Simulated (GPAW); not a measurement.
# Ta2C (P-3m1) in GPAW: settings compared

Aim: see how the results for Ta2C move with the level of theory and the settings. Levels: LDA, RPBE. Tasks: single point.

Everything below comes from runs of GPAW 26.7.0. Logs are shortened: lines on timing, memory, paths and dates and some standing lists are left out, and cuts for length are marked. The log counts tension as positive stress, the text compression.

## 1. The structure

The structure is trigonal, space group P-3m1 (No. 164). The conventional cell has a = 3.106 Å, b = 3.106 Å, c = 4.946 Å, α = 90.00°, β = 90.00°, γ = 120.00°. Ta (site symmetry 3m) has 3 C at 2.18 Å as nearest neighbours. C (site symmetry -3m) has 6 Ta at 2.18 Å as nearest neighbours.

## 2. Single point, LDA

Input file run.py:

```python
from ase.dft.bandgap import bandgap
from ase.io import read, write
from ase.units import GPa
from gpaw import GPAW, PW

atoms = read('POSCAR')

calc = GPAW(mode=PW(800),
            xc='LDA',
            kpts={'size': (10, 10, 6), 'gamma': True},
            occupations={'name': 'methfessel-paxton', 'order': 0, 'width': 0.02},
            nbands=29,
            convergence={'density': 1e-05, 'energy': 1e-05},
            maxiter=150,
            txt='gpaw.txt')
atoms.calc = calc
energy = atoms.get_potential_energy()
forces = atoms.get_forces()
stress = atoms.get_stress()
calc.write('gs.gpw')
write('result.traj', atoms)
print(f'Energy: {energy:.6f} eV')
print('Forces (eV/A):')
print(forces.round(4))
print('Stress (GPa):', (stress / GPa).round(3))
print('Fermi level:', round(calc.get_fermi_level(), 4), 'eV')
print(f'Gap: {bandgap(calc)[0]:.4f} eV, direct: {bandgap(calc, direct=True)[0]:.4f} eV')
```

Input file POSCAR:

```
Ta2C
1.0
    3.1059000000      0.0000000000      0.0000000000
   -1.5529500000      2.6897883016      0.0000000000
    0.0000000000      0.0000000000      4.9464000000
Ta C
2 1
Direct
    0.6666666667      0.3333333333      0.7479900000
    0.3333333333      0.6666666667      0.2520100000
    0.0000000000      0.0000000000      0.0000000000
```

Potentials or basis: the program's PAW data sets (release 1.2.1) made for this functional, pw.

On the command line:

```bash
OMP_NUM_THREADS=1 python run.py
```

gpaw.txt:

```text
__  _  _
 | _ |_)|_||  |
 |__||  | ||/\| - 26.7.0

Input parameters:
  mode=PW(ecut=800.0),
  convergence={'density': 1e-05, 'energy': 1e-05},
  kpts=MonkhorstPack(size=(10, 10, 6), gamma=True),
  maxiter=150,
  nbands=29,
  occupations=Occupations(name='methfessel-paxton', order=0, width=0.02),
  xc=XC(name='LDA')

Diagonalizing LCAO Hamiltonian
Converting LCAO to pw mode

            Ta

         Ta

       C

Atoms  # Å, Bohr magnetons
|   | symbol |         x |        y |        z |    initial magnetic moments |
|---|--------|-----------|----------|----------|-----------------------------|
| 0 |     Ta |  1.552950 | 0.896596 | 3.699858 | ( 0.0000,  0.0000,  0.0000) |
| 1 |     Ta | -0.000000 | 1.793192 | 1.246542 | ( 0.0000,  0.0000,  0.0000) |
| 2 |      C |  0.000000 | 0.000000 | 0.000000 | ( 0.0000,  0.0000,  0.0000) |

Unit cell  # Å
| periodic |         x |        y |        z |  lengths |     angles |
|----------|-----------|----------|----------|----------|------------|
|      yes |  3.105900 | 0.000000 | 0.000000 | 3.105900 |  90.000000 |
|      yes | -1.552950 | 2.689788 | 0.000000 | 3.105900 |  90.000000 |
|      yes |  0.000000 | 0.000000 | 4.946400 | 4.946400 | 120.000000 |

Number of symmetries: 12
Symmetry operations  # r_c * U_cc + t_c -> r_c
|    | kind |            matrix            |
|----|------|------------------------------|
|  0 |  σ   |  1, 1, 0,  0,-1, 0,  0, 0, 1 |
|  1 |  S6  |  1, 1, 0, -1, 0, 0,  0, 0,-1 |
|  2 |  E   |  1, 0, 0,  0, 1, 0,  0, 0, 1 |
|  3 |  C2  |  1, 0, 0, -1,-1, 0,  0, 0,-1 |
|  4 |  C2  |  0, 1, 0,  1, 0, 0,  0, 0,-1 |
|  5 |  C3  |  0, 1, 0, -1,-1, 0,  0, 0, 1 |
|  6 |  S6  |  0,-1, 0,  1, 1, 0,  0, 0,-1 |
|  7 |  σ   |  0,-1, 0, -1, 0, 0,  0, 0, 1 |
|  8 |  σ   | -1, 0, 0,  1, 1, 0,  0, 0, 1 |
|  9 |  i   | -1, 0, 0,  0,-1, 0,  0, 0,-1 |
| 10 |  C3  | -1,-1, 0,  1, 0, 0,  0, 0, 1 |
| 11 |  C2  | -1,-1, 0,  0, 1, 0,  0, 0,-1 |

BZ-sampling:
  Number of BZ points: 600
  Number of IBZ points: 72

  Monkhorst-Pack size: [10, 10, 6]
  Monkhorst-Pack shift: [0.05, 0.05, 0.08333333333333333]

K-points  # in reciprocal-cell coordinates
|     |                                coordinates |     weight |
|-----|--------------------------------------------|------------|
|   0 | (  0.00000000,   0.00000000,   0.00000000) | 0.00166667 |
|   1 | (  0.00000000,   0.00000000,   0.16666667) | 0.00333333 |
|   2 | (  0.00000000,   0.00000000,   0.33333333) | 0.00333333 |
|   3 | (  0.00000000,   0.00000000,   0.50000000) | 0.00166667 |
|   4 | (  0.10000000,   0.00000000,  -0.33333333) | 0.01000000 |
|   5 | (  0.10000000,   0.00000000,  -0.16666667) | 0.01000000 |
|   6 | (  0.10000000,   0.00000000,   0.00000000) | 0.01000000 |
|   7 | (  0.10000000,   0.00000000,   0.16666667) | 0.01000000 |
|   8 | (  0.10000000,   0.00000000,   0.33333333) | 0.01000000 |
|   9 | (  0.10000000,   0.00000000,   0.50000000) | 0.01000000 |
| ... |                                            |            |
|  71 | (  0.50000000,   0.50000000,   0.50000000) | 0.00500000 |

Plane wave coefficients: 2146
Cutoff: 800.0 eV

Spin-components: 1 (collinear spins)
Bands:           29
Projectors:      17
Spin-degeneracy: 2
Datatype:        complex128

Parallelization:
  kpt:    1
  domain: 1
  band:   1

Density:
  Valence electrons: 30.0
  Components: 1
  Grid points: [21 21 35]
  Charge: 0.0  # |e|

Potential:
  Grid points: [21 21 35]

species:
  Ta:
    name:    Tantalum
    Z:       73.0
    valence: 13
    core:    60
    charge:  0.0  # [|e|]
    compensation charges:
      type: gauss
      rc: 0.42  # [Å]
      lmax: 2
    cutoffs:
      filter: 2.36  # [Å]
      core: 3.45  # [Å]
    projectors
    | kind |    occ | energy [eV] | rcut [Å] |
    |------|--------|-------------|----------|
    |   5s |  2.000 |     -72.979 |    1.365 |
    |   6s |  2.000 |      -5.599 |    1.365 |
    |   5p |  6.000 |     -39.590 |    1.349 |
    |   6p |  0.000 |      -1.483 |    1.349 |
    |   5d |  3.000 |      -3.794 |    1.307 |
    |    d |        |      23.417 |    1.307 |

    Using partial waves for Ta as LCAO basis

  C:
    name:    Carbon
    Z:       6.0
    valence: 4
    core:    2
    charge:  0.0  # [|e|]
    compensation charges:
      type: gauss
      rc: 0.20  # [Å]
      lmax: 2
    cutoffs:
      filter: 1.14  # [Å]
      core: 1.14  # [Å]
    projectors
    | kind |    occ | energy [eV] | rcut [Å] |
    |------|--------|-------------|----------|
    |   2s |  2.000 |     -13.639 |    0.635 |
    |   2p |  2.000 |      -5.414 |    0.635 |
    |    s |        |      13.573 |    0.635 |
    |    p |        |      21.797 |    0.635 |
    |    d |        |       0.000 |    0.635 |

    Using partial waves for C as LCAO basis

Reference energy: -848863.441701  # eV

eigensolver:
  PPCG
  Converge bands: occupied
  niter=2

density mixing:
  MSR1-Mixer
  Pratt-step length: 0.05
  Maximum mixing coefficient: 0.75
  Old densities: 10
  SVD Regularization: 0.005
  Good broyden scale: 1.0
  Trust region scale: 1.0
  Backstep threshold: 4.0
  History deletion threshold: 6.0
  Fourier metric: weight=20.0, sigma=0.015

occupation numbers:
  Methfessel-Paxton:
    width: 0.0200  # eV
    order: 0

poisson solver:
  ecut: 6400.0  # eV

xc functional:
  name: None

convergence criteria:
- Maximum integral of absolute [dens]ity change: 1e-05 electrons / valence electron
- Maximum [total energy] change in last 3 cyles: 1e-05 eV / valence electron
- Maximum integral of absolute [eigenst]ate change: 4e-08 eV^2 / valence electron
maximum number of iterations: 150

SCF iterations
|iter     | |      energy | eigst |  dens |
|---------|-|-------------|-------|-------|
|iter:   1| |  -36.259404 | +0.06 |       |
|iter:   2| |  -35.551587 | -2.22 | -1.00 |
|iter:   3| |  -33.968945 | -1.46 | -1.06 |
|iter:   4| |  -33.958592 | -2.68 | -1.67 |
|iter:   5| |  -33.961649 | -3.36 | -1.96 |
|iter:   6| |  -33.962713 | -3.97 | -2.34 |
|iter:   7| |  -33.962741 | -5.53 | -3.24 |
|iter:   8| |  -33.962742c| -7.50c| -3.98 |
|iter:   9| |  -33.962742c| -8.41c| -4.45 |
|iter:  10| |  -33.962742c| -9.68c| -5.53c|

Converged in 10 steps
Energy contributions relative to reference atoms: (reference = -848863.441701)

Energy contributions:
  Kinetic:          23.994640
  Coulomb:         -26.945789
  Zero:             -0.501744
  External:          0.000000
  Xc:              -30.509707
  Entropy:          -0.000285
  Spinorbit:         0.000000
  ----------------------------
  Free energy:     -33.962885
  Extrapolated:    -33.962742

dipole moment: (-3.080104, -5.334896, -9.810635)  # |e|*Ang

Fermi level: 12.013
Eigenvalues  # (at kpt = [0.000, 0.000, 0.000])
| band index |      eig [eV] | occ [0-2] |
|------------|---------------|-----------|
|          0 |       -55.608 |     2.000 |
|        ... |               |           |
|          6 |       -22.002 |     2.000 |
|          7 |       -21.922 |     2.000 |
|          8 |        -0.782 |     2.000 |
|          9 |         5.252 |     2.000 |
|         10 |         8.445 |     2.000 |
|         11 |         8.445 |     2.000 |
[... 8 lines left out ...]
|         20 |        14.900 |     0.000 |
|         21 |        19.569 |     0.000 |
|        ... |               |           |
|         28 |        28.696 |     0.000 |

No gap
No difference between direct/indirect transitions

Forces  # eV/Ang
|        x |        y |        z |
|----------|----------|----------|
| -0.00000 | -0.00000 |  0.20007 |  # Ta   0
| -0.00000 |  0.00000 | -0.20007 |  # Ta   1
|  0.00000 |  0.00000 |  0.00000 |  # C    2

Stress tensor  # eV/Ang^3
|         x |         y |         z |
|-----------|-----------|-----------|
|  0.052668 | -0.000000 |  0.000000 |
| -0.000000 |  0.052668 | -0.000000 |
|  0.000000 | -0.000000 |  0.058437 |

# Writing to gs.gpw (mode='')
```

Wall time 96 s (1 thread of Arm Neoverse V1, shared host); peak memory 0.25 GiB.

What came out:

```yaml
Free_energy: -33.9629 eV
Pressure: -8.7 GPa
Largest_force: 0.200 eV/Å
Band_gap_on_the_k_mesh: none (metal or under the smearing width)
```

Forces on the atoms (eV/Å):
```
Ta   0.000  0.000  0.200
Ta   0.000  0.000 -0.200
C    0.000  0.000  0.000
```

Stress tensor (GPa, compression positive):
```
-8.44  0.00  0.00
 0.00 -8.44  0.00
 0.00  0.00 -9.36
```

Spin-orbit coupling is left out, which matters for the levels of Ta.

## 3. Single point, RPBE

Changes to run.py since step 2:

```diff
@@ -1,3 +1,4 @@
+from ase import Atoms
 from ase.dft.bandgap import bandgap
-from ase.io import read, write
+from ase.io import write
 from ase.units import GPa
@@ -5,8 +6,15 @@
 
-atoms = read('POSCAR')
+atoms = Atoms(['Ta', 'Ta', 'C'],
+              cell=[[3.1059, 0.0, 0.0],
+                    [-1.55295, 2.6897883016, 0.0],
+                    [0.0, 0.0, 4.9464]],
+              scaled_positions=[[0.6666666667, 0.3333333333, 0.74799],
+                                [0.3333333333, 0.6666666667, 0.25201],
+                                [0.0, 0.0, 0.0]],
+              pbc=True)
 
 calc = GPAW(mode=PW(800),
-            xc='LDA',
+            xc='RPBE',
             kpts={'size': (10, 10, 6), 'gamma': True},
-            occupations={'name': 'methfessel-paxton', 'order': 0, 'width': 0.02},
+            occupations={'name': 'methfessel-paxton', 'order': 0, 'width': 0.1},
             nbands=29,
```

Potentials or basis: the program's PAW data sets (release 1.2.1) made for this functional, pw.

On the command line:

```bash
OMP_NUM_THREADS=1 python run.py
```

gpaw.txt:

```text
__  _  _
 | _ |_)|_||  |
 |__||  | ||/\| - 26.7.0

Input parameters:
  mode=PW(ecut=800.0),
  convergence={'density': 1e-05, 'energy': 1e-05},
  kpts=MonkhorstPack(size=(10, 10, 6), gamma=True),
  maxiter=150,
  nbands=29,
  occupations=Occupations(name='methfessel-paxton', order=0, width=0.1),
  xc=XC(name='RPBE')

Diagonalizing LCAO Hamiltonian
Converting LCAO to pw mode

            Ta

         Ta

       C

Atoms  # Å, Bohr magnetons
|   | symbol |         x |        y |        z |    initial magnetic moments |
|---|--------|-----------|----------|----------|-----------------------------|
| 0 |     Ta |  1.552950 | 0.896596 | 3.699858 | ( 0.0000,  0.0000,  0.0000) |
| 1 |     Ta | -0.000000 | 1.793192 | 1.246542 | ( 0.0000,  0.0000,  0.0000) |
| 2 |      C |  0.000000 | 0.000000 | 0.000000 | ( 0.0000,  0.0000,  0.0000) |

Unit cell  # Å
| periodic |         x |        y |        z |  lengths |     angles |
|----------|-----------|----------|----------|----------|------------|
|      yes |  3.105900 | 0.000000 | 0.000000 | 3.105900 |  90.000000 |
|      yes | -1.552950 | 2.689788 | 0.000000 | 3.105900 |  90.000000 |
|      yes |  0.000000 | 0.000000 | 4.946400 | 4.946400 | 120.000000 |

Number of symmetries: 12
Symmetry operations  # r_c * U_cc + t_c -> r_c
|    | kind |            matrix            |
|----|------|------------------------------|
|  0 |  σ   |  1, 1, 0,  0,-1, 0,  0, 0, 1 |
|  1 |  S6  |  1, 1, 0, -1, 0, 0,  0, 0,-1 |
|  2 |  E   |  1, 0, 0,  0, 1, 0,  0, 0, 1 |
|  3 |  C2  |  1, 0, 0, -1,-1, 0,  0, 0,-1 |
|  4 |  C2  |  0, 1, 0,  1, 0, 0,  0, 0,-1 |
|  5 |  C3  |  0, 1, 0, -1,-1, 0,  0, 0, 1 |
|  6 |  S6  |  0,-1, 0,  1, 1, 0,  0, 0,-1 |
[... 136 lines left out ...]
maximum number of iterations: 150

SCF iterations
|iter     | |      energy | eigst |  dens |
|---------|-|-------------|-------|-------|
|iter:   1| |  -31.515338 | +0.05 |       |
|iter:   2| |  -30.828959 | -2.28 | -0.99 |
|iter:   3| |  -29.288145 | -1.44 | -1.05 |
|iter:   4| |  -29.297741 | -2.62 | -1.66 |
|iter:   5| |  -29.307482 | -3.21 | -1.94 |
|iter:   6| |  -29.309355 | -3.92 | -2.34 |
|iter:   7| |  -29.309401 | -5.42 | -3.22 |
|iter:   8| |  -29.309402c| -7.22 | -3.96 |
|iter:   9| |  -29.309403c| -7.72c| -4.42 |
|iter:  10| |  -29.309403c| -9.10c| -5.53c|

Converged in 10 steps
Energy contributions relative to reference atoms: (reference = -849400.256716)

Energy contributions:
  Kinetic:          32.263964
  Coulomb:         -34.636906
  Zero:             -0.364804
  External:          0.000000
  Xc:              -26.569202
  Entropy:          -0.004910
  Spinorbit:         0.000000
  ----------------------------
  Free energy:     -29.311858
  Extrapolated:    -29.309403

dipole moment: (-3.085270, -5.343844, -9.827089)  # |e|*Ang

Fermi level: 12.537
Eigenvalues  # (at kpt = [0.000, 0.000, 0.000])
| band index |      eig [eV] | occ [0-2] |
|------------|---------------|-----------|
|          0 |       -55.248 |     2.000 |
|        ... |               |           |
|          6 |       -21.637 |     2.000 |
|          7 |       -21.557 |     2.000 |
|          8 |        -0.546 |     2.000 |
|          9 |         5.683 |     2.000 |
|         10 |         8.895 |     2.000 |
|         11 |         8.895 |     2.000 |
[... 8 lines left out ...]
|         20 |        15.361 |     0.000 |
|         21 |        19.855 |     0.000 |
|        ... |               |           |
|         28 |        29.132 |     0.000 |

No gap
No difference between direct/indirect transitions

Forces  # eV/Ang
|        x |        y |        z |
|----------|----------|----------|
|  0.00000 | -0.00000 | -0.40304 |  # Ta   0
|  0.00000 |  0.00000 |  0.40304 |  # Ta   1
| -0.00000 |  0.00000 |  0.00000 |  # C    2

Stress tensor  # eV/Ang^3
|         x |         y |         z |
|-----------|-----------|-----------|
| -0.057246 |  0.000000 |  0.000000 |
|  0.000000 | -0.057246 | -0.000000 |
|  0.000000 | -0.000000 | -0.052523 |

# Writing to gs.gpw (mode='')
```

stdout:

```text
Energy: -29.309403 eV
Forces (eV/A):
[[ 0.    -0.    -0.403]
 [ 0.     0.     0.403]
 [-0.     0.     0.   ]]
Stress (GPa): [-9.172 -9.172 -8.415 -0.     0.     0.   ]
Fermi level: 12.537 eV
Gap: 0.0000 eV, direct: 0.0000 eV
```

Wall time 93 s (1 thread of Arm Neoverse V1, shared host); peak memory 0.25 GiB.

What came out:

| Property | Result |
| --- | --- |
| Free energy | -29.3119 eV |
| Pressure | 8.9 GPa |
| Largest force | 0.403 eV/Å |
| Band gap on the k mesh | none (metal or under the smearing width) |

Forces on the atoms (eV/Å):
```
Ta   0.000  0.000 -0.403
Ta   0.000  0.000  0.403
C    0.000  0.000  0.000
```

The run has no spin-orbit coupling, so splittings on Ta are missing.
